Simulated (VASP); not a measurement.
Wanted: the native input for a VASP 6.6.1 run.

| Item | Value |
| --- | --- |
| Task | single point |
| Functional | PBE |
| Potentials or basis | VASP PAW PBE potentials, release 64 (Zr_sv, H) |
| Cutoff | 520 eV |
| k mesh | 6 × 6 × 6 |
| Occupations | gaussian, width 0.1 eV |
| Spin | no spin polarisation |
| Dipole correction | no |
| Further INCAR settings | ALGO = Normal; EDIFF = 1e-07; NBANDS = 14 |

The structure of ZrH2 lies in POSCAR:

```
ZrH2
1.0
    0.0000000000      2.4092250000      2.4092250000
    2.4092250000      0.0000000000      2.4092250000
    2.4092250000      2.4092250000      0.0000000000
Zr H
1 2
Direct
    0.0000000000      0.0000000000      0.0000000000
    0.7500000000      0.7500000000      0.7500000000
    0.2500000000      0.2500000000      0.2500000000
```

The cell is a database's computed one.

These files were run (other wordings do the same):

INCAR

```
PREC     = Accurate       # precision mode
ENCUT    = 520            # plane-wave cutoff, eV
EDIFF    = 1E-7           # SCF threshold, eV
ISMEAR   = 0              # smearing method
SIGMA    = 0.1            # smearing width, eV
LREAL    = F              # projectors in reciprocal space
LASPH    = T              # aspherical terms in the spheres
NELM     = 80             # most SCF steps
ALGO     = Normal         # electronic algorithm
ISIF     = 2              # what is computed and relaxed
LWAVE    = F              # write WAVECAR
LCHARG   = T              # write CHGCAR
GGA      = PE             # functional
LELF     = T              # ELF
LVHAR    = T            
NBANDS   = 14             # bands
```

KPOINTS

```
regular mesh
0
Gamma
  6 6 6
```

Potentials or basis: VASP PAW PBE potentials, release 64 (Zr_sv, H).

Run with:

```sh
$ cat potpaw_PBE.64/Zr_sv/POTCAR potpaw_PBE.64/H/POTCAR > POTCAR
$ mpirun -np 1 vasp_std > vasp.out
```

Results of the run:

```yaml
Pressure: -0.9 GPa
Band_gap_on_the_k_mesh: none (metal or under the smearing width)
```

Caveat: the k mesh is coarse (spacing up to 0.38 Å⁻¹), so the values aren't converged.

Wall time 12 s on 1 thread of AMD EPYC 7R43 64-Core Processor (Zen 3), on a shared host, peak memory 0.11 GiB.
